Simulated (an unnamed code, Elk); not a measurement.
## Deep levels in BeSe

```
CELL_PARAMETERS angstrom
0.00000 2.53500 2.53500
2.53500 0.00000 2.53500
2.53500 2.53500 0.00000
ATOMIC_POSITIONS crystal
Be 0.00000 0.00000 0.00000
Se 0.75000 0.75000 0.75000
```

Atom numbers follow the list: Be1, Se2.

The geometry is COD entry 9008837, unchecked; take it as a test cell. It differs from other determinations.

Method: DFT, PBE, all-electron APW+lo, Dirac cores, scalar-relativistic bands (Elk 11.2.3 with local patches).

Sampling and basis: a Γ-centred 8×8×8 k mesh, Fermi–Dirac smearing of 0.0136 eV, R·Kmax = 8 on the mean sphere radius, lmax = 10, no spin polarisation; the unnamed code's LAPW agrees with Elk's plain run of this crystal within 0.15 eV in the gap (where the two part, Elk's levels and gaps are left out).

Levels are Kohn–Sham eigenvalues in eV below the valence-band top. Cores are solved by the Dirac equation on point nuclei, without Breit or QED terms; the bands are scalar-relativistic. These are initial-state values: measured binding energies are usually larger (except deep s levels of the heaviest atoms), while splittings and shifts carry over better.

Be1 (sphere radius 1.63 bohr, 2.59 e inside): 1s 99.66
Se2 (sphere radius 2.17 bohr, 31.97 e inside): 1s 12494.6, 2s 1600.08, 2p1/2 1434.74, 2p3/2 1392.98, 3s 207.06, 3p1/2 150.53, 3p3/2 144.66

Shifts from these values (positive: deeper below the valence-band top) under changes of the run:

```
                 change  Be1 1s (eV)  Se2 1s (eV)  Se2 3p3/2 (eV)
      functional PBEsol        -0.85        -9.75               ?
         functional LDA            ?       -21.60           -0.43
  volume scaled by 0.97        -0.07        +0.04           +0.05
volume scaled by 0.9405        -0.14        +0.08           +0.11
  volume scaled by 1.06        +0.15        -0.06           -0.09
  volume scaled by 1.03        +0.07        -0.03           -0.05
  volume scaled by 0.96        -0.09        +0.05           +0.07
  volume scaled by 0.99        -0.02        +0.01           +0.02
  volume scaled by 1.02        +0.05        -0.02           -0.03
  volume scaled by 0.94        -0.14        +0.08           +0.11
  volume scaled by 0.98        -0.05        +0.02           +0.03
  volume scaled by 1.01        +0.02        -0.01           -0.02
  volume scaled by 1.04        +0.10        -0.04           -0.06
```

Problem. What belongs in the row "functional PBEsol", column "Se2 3p3/2 (eV)"?

Solution. -0.19.

Problem. Fill in "Be1 1s (eV)" for the row "functional LDA".

Solution. -1.53.

Wall times with 2 atoms in the input: unnamed code, 12 s. They ran on one thread of various Arm Neoverse and Intel Xeon processors (where recorded). The times give a sense of scale. Some hosts were shared with other jobs. The unnamed code was a development build.
